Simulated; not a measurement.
**AlNi: the effect of functional**

Crystal: AlNi.

```xyz
2
Lattice="2.9001 0.0000 0.0000 0.0000 2.9001 0.0000 0.0000 0.0000 2.9001" Properties=species:S:1:pos:R:3 pbc="T T T"
Ni    1.4500    1.4500    1.4500
Al    0.0000    0.0000    0.0000
```

The cell isn't the ideal one: volume scaled by 1.02.

Alike in all runs:

- Program: an electronic-structure code
- Task: single point
- Potentials or basis: all-electron LAPW, scalar-relativistic
- Basis error allowed: 0.001 eV/atom
- k mesh: 9 × 9 × 9
- Occupations: fermi-dirac, width 0.05 eV
- Spin: collinear spin, ferromagnetic start
- Starting moments: [1.0, 0.0] μB

```tsv
functional	cutoff	pressure (GPa)
LDA	252 eV (chosen from the basis error)	?
PBEsol	251 eV (chosen from the basis error)	-6.4
r2SCAN	251 eV (chosen from the basis error)	-6.2
```

**Question.** What does the run with functional LDA give?

**Answer.** Pressure -11.5 GPa.

Caveats: the starting moments weren't kept.

Wall time of the runs with 2 atoms in the input: LDA single point, 8.6 s; PBEsol single point, 9.3 s; r2SCAN single point, 19 s. They ran on 2 threads of Arm Neoverse V1. Each time covers all that its run computed. The hosts were shared, so the times are rough. The program was a development build.
